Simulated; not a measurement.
What does the program print for the nuclei with this input?

The cell is a computed structure from the Materials Project (it need not be an observed phase), atoms as given.

```yaml
crystal:
  lattice:
    - [2.8953785179, -7.3067975605, 0.0]
    - [2.8953785179, 7.3067975605, 0.0]
    - [0.0, 0.0, 4.7694785769]
  atoms:
    - { symbol: Li, position: [0.79150227, 0.90585312, 0.40546761] }
    - { symbol: Li, position: [0.90585312, 0.79150227, 0.90546761] }
    - { symbol: Li, position: [0.09414688, 0.20849773, 0.90546761] }
    - { symbol: Li, position: [0.20849773, 0.09414688, 0.40546761] }
    - { symbol: Si, position: [0.50811691, 0.8032582, 0.90541859] }
    - { symbol: Si, position: [0.49188309, 0.1967418, 0.90541859] }
    - { symbol: Si, position: [0.1967418, 0.49188309, 0.40541859] }
    - { symbol: Si, position: [0.8032582, 0.50811691, 0.40541859] }
    - { symbol: O, position: [0.09732964, 0.23913393, 0.50201613] }
    - { symbol: O, position: [0.23913393, 0.09732964, 0.00201613] }
    - { symbol: O, position: [0.0, 0.5, 0.46364252] }
    - { symbol: O, position: [0.90267036, 0.76086607, 0.50201613] }
    - { symbol: O, position: [0.5, 0.0, 0.96364252] }
    - { symbol: O, position: [0.73209257, 0.45730299, 0.06894375] }
    - { symbol: O, position: [0.45730299, 0.73209257, 0.56894375] }
    - { symbol: O, position: [0.54269701, 0.26790743, 0.56894375] }
    - { symbol: O, position: [0.26790743, 0.54269701, 0.06894375] }
    - { symbol: O, position: [0.76086607, 0.90267036, 0.00201613] }
kpoints:
  mp_grid: { grid: [5, 5, 5] }
scf:
  occupations: { method: fermi_dirac, width: 0.02 }
hamiltonian:
  xc: pbe
  pseudopotentials: { kind: paw }
output:
  forces: true
  stress: true
  populations: true
  efg:
    quadrupole_moments_barn: { Li: -0.0401, O: -0.02558 }
    contact_densities: true
  write_density: true
  write_potential: true
  elf: true
  volumetric_format: npy
```

```sh
dft run input.yaml --threads 1 --pin off --max-ram 2560MiB --backend cpu --events-out ev --progress --plain --runs-dir out
```

Of the output, the block on the nuclei alone is shown; the set-up, the SCF iterations, energies, forces and stress are cut. One atom of each set with nearly equal values is shown.

```
--- PAW observables at the nuclei: V_zz in 10²¹ V/m², potentials from the cell's mean, atoms counted from 1 ---
  atom   1  Li V_zz =    +0.107726   η = 0.2220   by run symmetry: allowed   C_q = -0.1045 MHz
            electrostatic potential = -168.461227 V   contact ρ = 94.609120 e/Å³
  atom   5  Si V_zz =    -3.601038   η = 0.2337   by run symmetry: allowed
            electrostatic potential = -1355.096972 V   contact ρ = 12802.225769 e/Å³
  atom   9  O  V_zz =    +4.562611   η = 0.1897   by run symmetry: allowed   C_q = -2.8221 MHz
            electrostatic potential = -620.248839 V   contact ρ = 2155.092777 e/Å³
  atom  11  O  V_zz =    +9.684495   η = 0.1178   by run symmetry: allowed   C_q = -5.9901 MHz
            electrostatic potential = -619.012554 V   contact ρ = 2153.228015 e/Å³
  atom  14  O  V_zz =    +7.871359   η = 0.6318   by run symmetry: allowed   C_q = -4.8686 MHz
            electrostatic potential = -618.699698 V   contact ρ = 2154.099894 e/Å³
```

Hardware: 1 thread of Arm Neoverse V1 (aarch64; 8 cores open to the job, memory cap 2.5 GiB, no GPU), a shared host with a load of 0.5 a core. Wall time 55 s, CPU time 55 s, peak memory 0.54 GiB.

At this cell the principal stresses reach 5 GPa in size with PBE, which can matter for small gradients. The largest force is 0.4 eV/Å, so the atoms aren't at the calculated equilibrium and relaxing them would move these values. With these PAW files V_zz is typically within 2 to 3 % of all-electron values, but misses above 10 % occur on Li.
